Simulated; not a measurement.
Cell and atoms are relaxed with the symmetry kept. Start:

```cif
data_structure
_symmetry_space_group_name_H-M 'P 1'
_symmetry_Int_Tables_number 1
_cell_length_a 5.4765
_cell_length_b 5.4765
_cell_length_c 5.4765
_cell_angle_alpha 60.000
_cell_angle_beta 60.000
_cell_angle_gamma 60.000
_cell_volume 116.14
loop_
_atom_site_label
_atom_site_type_symbol
_atom_site_fract_x
_atom_site_fract_y
_atom_site_fract_z
_atom_site_occupancy
K1 K 0.25000 0.25000 0.25000 1
K2 K 0.75000 0.75000 0.75000 1
Se1 Se 0.00000 0.00000 0.00000 1
```

Method: DFT LDA, scalar-relativistic, plane waves, PAW.

Settings: cutoff 420 eV, Γ-centred mesh 6×6×6 on the computed 3-atom cell, Gaussian smearing of 0.02 eV; no spin polarisation.

What does it relax to?

The volume falls by 4.15 Å³/atom to 34.57 Å³/atom, and the energy falls by 26.6 meV/atom. Final structure:
```cif
data_structure
_symmetry_space_group_name_H-M 'P 1'
_symmetry_Int_Tables_number 1
_cell_length_a 5.2736
_cell_length_b 5.2736
_cell_length_c 5.2736
_cell_angle_alpha 60.000
_cell_angle_beta 60.000
_cell_angle_gamma 60.000
_cell_volume 103.71
loop_
_atom_site_label
_atom_site_type_symbol
_atom_site_fract_x
_atom_site_fract_y
_atom_site_fract_z
_atom_site_occupancy
K1 K 0.25000 0.25000 0.25000 1
K2 K 0.75000 0.75000 0.75000 1
Se1 Se 0.00000 0.00000 0.00000 1
```

Cost: the LDA cell relaxation behind this (3 atoms in its input) took 10 s (wall time) on one thread (processor not recorded). The program was a development build.
